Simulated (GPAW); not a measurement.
CuCl in GPAW: the effect of Hubbard term

CuCl:

```
Cu Cl
1.0
     1.91716    1.10687    3.06856
    -1.91716    1.10687    3.06856
     0.00000   -2.21374    3.06856
Cu Cl
1 1
Direct
  0.98729 0.98729 0.98729
  0.24571 0.24571 0.24571
```

The cell is a database's computed one.

Alike in all runs:

```yaml
Program: GPAW 26.7.0
Task: dielectric tensor
Functional: PBE
Potentials_or_basis: GPAW PAW data sets (gpaw-data 1.2.1)
Cutoff: 500 eV
Basis: pw
k_mesh: 7 × 7 × 7
Occupations: fermi-dirac, width 0.001 eV
Spin: no spin polarisation
Response_ecut: 80 eV
Maxiter: 150
Response_k_mesh: 15 × 15 × 15
Response_bands: 29
Kernels: "[\"RPA\"]"
Coarser_k_mesh: 15 × 15 × 15
```

Q: One run gave: gap on the mesh 0.54 eV; dielectric constant 5.18 mean. Which Hubbard term did it use?
A. Cu d U = 2.0 eV
B. Cu d U = 8.0 eV
C. none

A: C.

| Hubbard term | gap on the mesh (eV) | dielectric constant (mean) |
| --- | --- | --- |
| Cu d U = 8.0 eV | 2.22 | 3.45 |
| none | 0.54 | 5.18 |
| Cu d U = 2.0 eV | 0.96 | 4.36 |

Caveats: the long-wavelength limit can be off by several per cent where d states take part; an odd mesh through Γ misses points on the zone boundary, where band edges often lie; response on these states lacks terms of the Hamiltonian (some runs); the gap is small at this level, which inflates the dielectric constant (some runs).

A gap of «none» marks a metal or a gap under the smearing width.

Timing: 3 timed runs behind this (inputs of 2 atoms) took 4.8 to 6.2 min of wall time each, on one thread of Intel Xeon at 2.5 GHz (Skylake/Cascade Lake). The hosts were shared with other jobs, which can slow a run.
